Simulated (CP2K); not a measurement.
Input of a CP2K 2026.2 run:

The input tias_scf.inp:

```
&GLOBAL
  PROJECT tias_scf
  RUN_TYPE ENERGY_FORCE
  PRINT_LEVEL LOW
&END GLOBAL
&FORCE_EVAL
  METHOD QS
  STRESS_TENSOR ANALYTICAL
  &DFT
    BASIS_SET_FILE_NAME BASIS_MOLOPT_UZH
    POTENTIAL_FILE_NAME POTENTIAL_UZH
    &MGRID
      CUTOFF 450
      REL_CUTOFF 60
      NGRIDS 5
    &END MGRID
    &QS
      METHOD GPW
      EPS_DEFAULT 1.0E-10
    &END QS
    &KPOINTS
      SCHEME MONKHORST-PACK 8 8 5
      GAMMA_CENTERED T
      SYMMETRY T
      SYMMETRY_BACKEND SPGLIB
    &END KPOINTS
    &SCF
      SCF_GUESS ATOMIC
      EPS_SCF 1.0E-6
      MAX_SCF 100
      ADDED_MOS 20
      CHOLESKY OFF
      EPS_EIGVAL 1.0E-7
      &DIAGONALIZATION ON
        ALGORITHM STANDARD
      &END DIAGONALIZATION
      &MIXING ON
        METHOD BROYDEN_MIXING
        ALPHA 0.4
        BETA 1.5
        NBUFFER 8
      &END MIXING
      &SMEAR ON
        METHOD FERMI_DIRAC
        ELECTRONIC_TEMPERATURE 580.23
      &END SMEAR
    &END SCF
    &XC
      &XC_FUNCTIONAL PBE
      &END XC_FUNCTIONAL
    &END XC
    &PRINT
      &KPOINTS ON
      &END KPOINTS
      &MULLIKEN ON
        &EACH
          QS_SCF 0
          GEO_OPT 0
          CELL_OPT 0
          MD 0
        &END EACH
        ADD_LAST NUMERIC
      &END MULLIKEN
      &MO ON
        ENERGIES T
        OCCUPATION_NUMBERS T
        &EACH
          QS_SCF 0
          GEO_OPT 0
          CELL_OPT 0
          MD 0
        &END EACH
        ADD_LAST NUMERIC
      &END MO
      &LOWDIN ON
        &EACH
          QS_SCF 0
          GEO_OPT 0
          CELL_OPT 0
          MD 0
        &END EACH
        ADD_LAST NUMERIC
      &END LOWDIN
      &HIRSHFELD ON
        SHAPE_FUNCTION DENSITY
        &EACH
          QS_SCF 0
          GEO_OPT 0
          CELL_OPT 0
          MD 0
        &END EACH
        ADD_LAST NUMERIC
      &END HIRSHFELD
    &END PRINT
  &END DFT
  &SUBSYS
    &CELL
      A 3.6801875022 0.0000000000 0.0000000000
      B -1.8400937511 3.1871358676 0.0000000000
      C 0.0000000000 0.0000000000 6.0236670400
      PERIODIC XYZ
    &END CELL
    &COORD
      SCALED
      As  0.3333333333 0.6666666667 0.2500000000
      As  0.6666666667 0.3333333333 0.7500000000
      Ti  0.0000000000 0.0000000000 0.0000000000
      Ti  0.0000000000 0.0000000000 0.5000000000
    &END COORD
    &KIND As
      BASIS_SET TZVP-MOLOPT-PBE-GTH-q5
      POTENTIAL GTH-PBE-q5
    &END KIND
    &KIND Ti
      BASIS_SET TZVP-MOLOPT-PBE-GTH-q12
      POTENTIAL GTH-PBE-q12
    &END KIND
    &PRINT
      &ATOMIC_COORDINATES ON
      &END ATOMIC_COORDINATES
      &CELL ON
      &END CELL
      &SYMMETRY ON
      &END SYMMETRY
    &END PRINT
  &END SUBSYS
  &PRINT
    &FORCES ON
    &END FORCES
    &STRESS_TENSOR ON
    &END STRESS_TENSOR
  &END PRINT
&END FORCE_EVAL
```

Potentials or basis: POTENTIAL_UZH As GTH-PBE-q5, Ti GTH-PBE-q12; TZVP-MOLOPT-PBE-GTH basis.

Launch:

```bash
$ OMP_NUM_THREADS=1 cp2k.psmp -i tias_scf.inp -o tias_scf.out
```

(1) What does it give for the Mulliken charges?

(2) Estimate the pressure.

Results:

(1) As -0.02; Ti +0.02 e.

(2) 1.9 GPa.

Caveat: the basis of atomic orbitals isn't converged, which shifts pressures, moduli and gaps.

Cost: the PBE single point behind this (4 atoms in its input) took 2.5 min of wall time on one thread of Intel Xeon Platinum 8488C (Sapphire Rapids). The host was shared with other jobs.
